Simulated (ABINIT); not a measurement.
The system is HfPbO3.

```
CELL_PARAMETERS angstrom
4.15548 0.00000 0.00000
0.00000 4.15548 0.00000
0.00000 0.00000 4.15548
ATOMIC_POSITIONS crystal
Pb 0.00000 0.00000 0.00000
Hf 0.50000 0.50000 0.50000
O 0.50000 0.50000 0.00000
O 0.50000 0.00000 0.50000
O 0.00000 0.50000 0.50000
```

The cell comes from a database or a generator and needn't be the stable form of this composition.

* Program: ABINIT 10.8.3 (patched build)
* Task: relaxation of cell and atoms
* Functional: LDA
* Potentials or basis: PseudoDojo NC SR LDA v0.4.1 standard
* Cutoff: 1143 eV
* k mesh: 5 × 5 × 5
* Occupations: fermi-dirac, width 0.05 eV
* Spin: no spin polarisation

At the start: pressure -11.3 GPa; volume 14.35 Å³/atom.

How do energy, volume and symmetry change on relaxing?

Over 5 steps the energy falls by 34.9 meV/atom and the volume is 13.42 Å³/atom (-6.5 %); space group Pm-3m (No. 221, to 0.05 Å).

Step by step:
```
step  energy change (eV)  largest force (eV/Å)  pressure (GPa)  volume (Å³)
   1              0.0000                0.0000          -11.31        71.76
   2             -0.1330                0.0000           -5.88        69.30
   3             -0.1743                0.0000            0.62        66.88
   4             -0.1747                0.0000           -0.03        67.11
   5             -0.1747                0.0000            0.00        67.10
```

Final structure:
```xyz
5
Lattice="4.0635 0.0000 0.0000 0.0000 4.0635 0.0000 0.0000 0.0000 4.0635" Properties=species:S:1:pos:R:3 pbc="T T T"
Pb    0.0000    0.0000    0.0000
Hf    2.0318    2.0318    2.0318
O     2.0318    2.0318    0.0000
O     2.0318    0.0000    2.0318
O     0.0000    2.0318    2.0318
```

Cost: the LDA cell relaxation behind this (5 atoms in its input) took 7.8 min on one thread of Arm Neoverse V1. Launch command: `abinit run.abi > log 2>&1`. The host was shared with other jobs, which can slow a run.
